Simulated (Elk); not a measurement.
Runs of Elk 11.2.3 (patched build) on MgS (Niningerite). Symmetry: Fm-3m, No. 225, cubic system. The conventional cell has a = 5.203 Å, b = 5.203 Å, c = 5.203 Å, α = 90.00°, β = 90.00°, γ = 90.00°. Around S (site symmetry m-3m) lie 6 Mg at 2.60 Å. Around Mg (site symmetry m-3m) lie 6 S at 2.60 Å. 

```tsv
task	level	potentials or basis	muffin-tin radii	gmaxvr	lmaxapw	nxlo	lorbcnd	rgkmax	gap on the mesh (eV)	V0 of scaled cells (Å³/atom)	B0 (GPa)
equation of state	LDA	APW+lo converged	S 2.2, Mg 2.2 bohr	20	10	2	yes	10	-	16.87	83
band structure	PBE	APW+lo	S 2.2, Mg 2.2 bohr	14	9	-	-	8	2.92	-	-
band structure	TB-mBJ	APW+lo	S 2.2, Mg 2.2 bohr	14	9	-	-	8	4.13	-	-
equation of state	LDA	APW+lo converged	Mg 2.2, S 2.2 bohr	20	10	2	yes	10	-	16.87	83
band structure	LDA	APW+lo	S 2.2, Mg 2.2 bohr	14	9	-	-	8	(a)	-	-
band structure	PBEsol	APW+lo	S 2.2, Mg 2.2 bohr	14	9	-	-	8	2.84	-	-
```

Alike in all rows: no spin polarisation; cell as given; k mesh 9 × 9 × 9; smearing fermi-dirac 0.05 eV.

Estimate the missing entries.

(a) 2.69.

Caveats: the mesh misses the band edges, which the band path finds closer together (some runs); this is a model potential without an energy functional, so only levels have meaning (some runs).

Timing: 6 timed runs behind this (inputs of 2 atoms) took 8.6 s to 4.9 min of wall time each (median 21 s), on 2 to 4 threads of various AMD EPYC, Arm Neoverse and Intel Xeon processors. The hosts were shared with other jobs, which can slow a run.
